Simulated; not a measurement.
Input and command of a calculation (plane waves; scalar-relativistic PAW potentials unless the input names others):

```yaml
crystal:
  lattice:
    - [-1.5819591888, 1.626863275, 2.7852890075]
    - [1.5819591888, -1.626863275, 2.7852890075]
    - [1.5819591888, 1.626863275, -2.7852890075]
  atoms:
    - { symbol: Sn, position: [0.0, 0.0, 0.0] }
basis:
  ecutwfc: 420
kpoints:
  mp_grid: { grid: [1, 1, 1] }
hamiltonian:
  xc: lda
scf:
  occupations: { method: gaussian, width: 0.15 }
  max_iter: 75
output:
  forces: true
  eigenvalues: true
  stress: true
```

```bash
dft run input.yaml --threads 1 --pin off --max-ram 2560MiB --backend cpu --events-out ev --progress --plain --runs-dir out
```

Abridged log:
```
Basis set: ecut = 420 eV, 557 PW (Γ)
Bands: 11, of which v1, the nominal top of the filled ones, is band 7 counted from 1 (6 counted from 0)
Symmetry: 8 space group operations
k-points: 1
SCF iter   1: F=—  HF=-5870.354631 eV  |F-HF|=—  |Δ(HF+E_count)|=         —  Δρ=8.17e-2  dr2=1.96e0  ethr=1.77e-3  ⟨swp⟩=5.0  Hψ=59  notcnv=0
SCF iter   2: F=—  HF=-5870.343413 eV  |F-HF|=—  |Δ(HF+E_count)|=   1.12e-2  Δρ=9.12e-2  dr2=2.55e0  ethr=1.77e-3  ⟨swp⟩=2.0  Hψ=25  notcnv=0
SCF iter   3: F=—  HF=-5870.059198 eV  |F-HF|=—  |Δ(HF+E_count)|=   2.84e-1  Δρ=2.49e-2  dr2=1.54e-1  ethr=1.77e-3  ⟨swp⟩=2.0  Hψ=17  notcnv=0
SCF iter   4: F=—  HF=-5870.062441 eV  |F-HF|=—  |Δ(HF+E_count)|=   3.24e-3  Δρ=1.75e-2  dr2=9.39e-2  ethr=1.10e-3  ⟨swp⟩=1.0  Hψ=11  notcnv=0
SCF iter   5: F=—  HF=-5870.055942 eV  |F-HF|=—  |Δ(HF+E_count)|=   6.50e-3  Δρ=2.68e-3  dr2=1.88e-3  ethr=6.71e-4  ⟨swp⟩=1.0  Hψ=11  notcnv=0
SCF iter   6: F=—  HF=-5870.055970 eV  |F-HF|=—  |Δ(HF+E_count)|=   2.76e-5  Δρ=5.64e-4  dr2=6.56e-5  ethr=1.34e-5  ⟨swp⟩=1.0  Hψ=11  notcnv=0
SCF iter   7: F=—  HF=-5870.055980 eV  |F-HF|=—  |Δ(HF+E_count)|=   9.84e-6  Δρ=1.65e-4  dr2=4.63e-6  ethr=4.68e-7  ⟨swp⟩=2.0  Hψ=12  notcnv=0
SCF iter   8: F=—  HF=-5870.055982 eV  |F-HF|=—  |Δ(HF+E_count)|=   1.80e-6  Δρ=4.42e-5  dr2=2.94e-7  ethr=3.31e-8  ⟨swp⟩=1.0  Hψ=11  notcnv=0
SCF iter   9: F=-5870.055982 eV  HF=-5870.055982 eV  |F-HF|=8.28e-9  |Δ(HF+E_count)|=   1.72e-7  Δρ=1.12e-5  dr2=2.98e-8  ethr=7.14e-10  ⟨swp⟩=5.0  Hψ=49  notcnv=0
SCF 1 converged in 9 iterations: F = -5870.055982 eV  dr2 = 2.98e-8
SCF converged after 9 iterations
Free energy (F): -5870.055982 eV
Harris-Foulkes:  -5870.055982 eV  (|F-HF|=8.28e-9)
Internal energy: -5869.891470 eV  (E = F + TS)
E sigma→0 (E₀):  -5869.973726 eV
Entropy (-TS):   -0.164512 eV (-164.512 meV/atom)
Fermi energy:    16.715711 eV
--- Forces (eV/Å), atoms counted from 1 ---
  atom   1  Sn     0.00000000     0.00000000     0.00000000
--- Stress (GPa, compression-positive) ---
      -61.779730       0.000000       0.000000
        0.000000      88.654811       0.000000
        0.000000       0.000000     113.731870
  P = ⅓ Tr σ = 46.8690 GPa (468.690 kbar)
```

Task: What should be changed?

Result: The fault is one k-point for a small cell (kpoints.mp_grid.grid: [22, 22, 22] → [1, 1, 1], the first being the value of the sound run). Setting it back cures it. The run converged all the same, with an energy at zero smearing 9.5 eV/atom above the reference's, pressure 46.87 GPa, largest force 0.000 eV/Å, gap on the mesh 0.05 eV, so convergence alone doesn't show that an input is right. A reference run from the same start on usual settings converged with pressure -4.54 GPa, largest force 0.000 eV/Å, no gap on the mesh.

It took 0.24 s on 1 thread of Intel(R) Xeon(R) 6975P-C (Granite Rapids), with other jobs on the host, peak memory 0.27 GiB.